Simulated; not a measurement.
**Relativity in RbH**

```
Rb H
1.0
     0.00000    3.01850    3.01850
     3.01850    0.00000    3.01850
     3.01850    3.01850    0.00000
Rb H
1 1
Direct
  0.00000 0.00000 0.00000
  0.50000 0.50000 0.50000
```

Atoms are numbered in the order listed.

The cell is COD entry 9008709, as deposited and not checked against the literature; nothing was relaxed.

One fixed cell is solved with PBE by full-potential LAPW under different relativistic treatments. Pressure is positive in compression.

Numerical set-up: a Γ-centred 9×9×9 k mesh, Fermi–Dirac smearing of 0.01 eV, basis error target 1 meV/atom, no spin polarisation.

| setting | P (GPa) | gap on the k mesh (eV) |
| --- | --- | --- |
| scalar-relativistic | 0.08 | 3.10 |
| non-relativistic | ? | 3.13 |
| with spin–orbit coupling | 0.07 | 3.10 |
| scalar-relativistic, point nuclei | 0.08 | 3.10 |
| scalar-relativistic, inner shells corrected to Dirac | 0.08 | 3.10 |

Q: What belongs in the row "non-relativistic", column "P (GPa)"?

A: 0.20.

Time and hardware: 5 timed runs behind this (inputs of 2 atoms) took 2.6 to 24 s of wall time each (median 3.1 s), on one thread of Arm Neoverse V1 or Intel Xeon Platinum 8488C (Sapphire Rapids). The hosts were shared with other jobs. The program was a development build.
